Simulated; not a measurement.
**Stiffness of YP from strained cells**

```yaml
crystal:
  lattice:
    - [0.00000, 2.83100, 2.83100]
    - [2.83100, 0.00000, 2.83100]
    - [2.83100, 2.83100, 0.00000]
  atoms:
    - { symbol: Y, position: [0.50000, 0.50000, 0.50000] }
    - { symbol: P, position: [0.00000, 0.00000, 0.00000] }
```

Atoms are numbered in the order listed.

The cell is COD entry 1537922, as deposited and not checked against the literature; nothing was relaxed.

The calculation used DFT, PBE, all-electron LAPW, scalar-relativistic.

The runs use a Γ-centred 11×11×11 k mesh, Fermi–Dirac smearing of 0.05 eV, basis error target 1 meV/atom, no spin polarisation.

The unstrained cell is at 0.37 GPa. Large strains and very small stresses are left out. Each strain is applied once, with fractional coordinates held (clamped ions), and σ below is the change of stress, positive in tension. One finite strain gives stress–strain coefficients at this pressure with an error of the order of the strain times third-order constants, a few per cent for each per cent of strain. In a metal the k mesh adds noise of tens of per cent to soft shears.

Task: With x and y strained by -2 %, z held, the run gives σxx = -5.24 GPa, σzz = -1.21 GPa and εxx = εyy = -0.0200. Which stiffness follows?

Result: C12 = σzz/(2εxx) = 30 GPa and C11 + C12 = σxx/εxx = 262 GPa.

Task: What do those two numbers (x and y strained by -2 %, z held) give for C11, and is the cell stable to tetragonal shear?

Result: C11 = 262 − 30 = 232 GPa and C11 − C12 = 202 GPa: positive, so stable to it.

Time and hardware: of two timed runs behind this (inputs of 2 atoms), the shorter took 21 s of wall time and the longer 56 s, on one thread (processor not recorded). The program was a development build.
